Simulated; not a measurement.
**MgRh: energy and pressure over a range of volumes**

The task here is to estimate one member of a computed series from the others.

Method: DFT LDA, scalar-relativistic.

## The starting structure

The structure is cubic, space group Pm-3m (No. 221). Conventional cell: a = 3.099 Å, b = 3.099 Å, c = 3.099 Å, α = 90.00°, β = 90.00°, γ = 90.00°. Around Mg (site symmetry m-3m) lie 8 Rh at 2.68 Å. Rh (site symmetry m-3m) is surrounded by 8 Mg at 2.68 Å.

As a file:

```cif
data_structure
_symmetry_space_group_name_H-M 'Pm-3m'
_symmetry_Int_Tables_number 221
_cell_length_a 3.0992
_cell_length_b 3.0992
_cell_length_c 3.0992
_cell_angle_alpha 90.000
_cell_angle_beta 90.000
_cell_angle_gamma 90.000
_cell_volume 29.77
loop_
_atom_site_label
_atom_site_type_symbol
_atom_site_symmetry_multiplicity
_atom_site_Wyckoff_symbol
_atom_site_fract_x
_atom_site_fract_y
_atom_site_fract_z
_atom_site_occupancy
Mg1 Mg 1 a 0.00000 0.00000 0.00000 1
Rh1 Rh 1 b 0.50000 0.50000 0.50000 1
```

The file gives the conventional cell by its symmetry; the runs use the cell typed in the input.

Atoms are numbered in the order of the input: Mg1, Rh2.

The first run:

File input.yaml:

```yaml
crystal:
  lattice:
    - [3.0359332681, 0.0, 0.0]
    - [0.0, 3.0359332681, 0.0]
    - [0.0, 0.0, 3.0359332681]
  atoms:
    - { symbol: Mg, position: [0.0, 0.0, 0.0] }
    - { symbol: Rh, position: [0.5, 0.5, 0.5] }
kpoints:
  mp_grid: { grid: [13, 13, 13] }
  band_path:
    path:
      - [0.0, 0.0, 0.0]
      - [0.0, 0.5, 0.0]
      - [0.5, 0.5, 0.0]
      - [0.0, 0.0, 0.0]
      - [0.5, 0.5, 0.5]
      - [0.0, 0.5, 0.0]
      - [0.5, 0.5, 0.5]
      - [0.5, 0.5, 0.0]
    npoints: 5
scf:
  occupations: { method: fermi_dirac, width: 0.05 }
hamiltonian:
  xc: lda
  pseudopotentials: { kind: all_electron, lapw: { basis_error: 0.00025 } }
output:
  forces: true
  stress: true
  eigenvalues: true
```

The run is started by

```sh
$ dft run input.yaml --threads 1 --pin off --max-ram 3072MiB --backend cpu --events-out ev --progress --plain --runs-dir out
```

Among the steps run: Volume × 0.94, LAPW; Volume × 0.94, PAW; Volume × 0.94, crystal datasets; Volume × 0.98, LAPW; Volume × 0.98, PAW; Volume × 0.98, crystal datasets; Volume × 1.01, LAPW; Volume × 1.01, PAW; Volume × 1.01, crystal datasets; Volume × 1.04, LAPW; Volume × 1.04, PAW; Volume × 1.04, crystal datasets.

One table of the session follows, with a row left open; its other results are not shown here.

It belongs to the step «Fits». 

```
          method  volume (Å³/atom)  pressure (GPa)
            LAPW            13.991            1.72
            LAPW            14.586           -3.89
            LAPW            15.033           -7.32
            LAPW            15.479          -10.20
             PAW            13.991            1.66
             PAW            14.586           -3.94
             PAW            15.033           -7.37
             PAW            15.479               ?
crystal datasets            13.991            1.72
crystal datasets            14.586           -3.89
crystal datasets            15.033           -7.32
crystal datasets            15.479          -10.20
```

Estimate the missing values for PAW, 15.479.

**Answer.** pressure (GPa): -10.25. In the column «pressure (GPa)» it is the lowest.

Limits of these values: Warnings in the runs' records: gradients without spin orbit, crystal datasets made.

Timing: 12 timed runs behind this (inputs of 2 atoms) took 1.8 to 10 s of wall time each (median 6.1 s), on one thread of Intel Xeon 6975P-C (Granite Rapids). The hosts were shared with other jobs. The program was a development build.
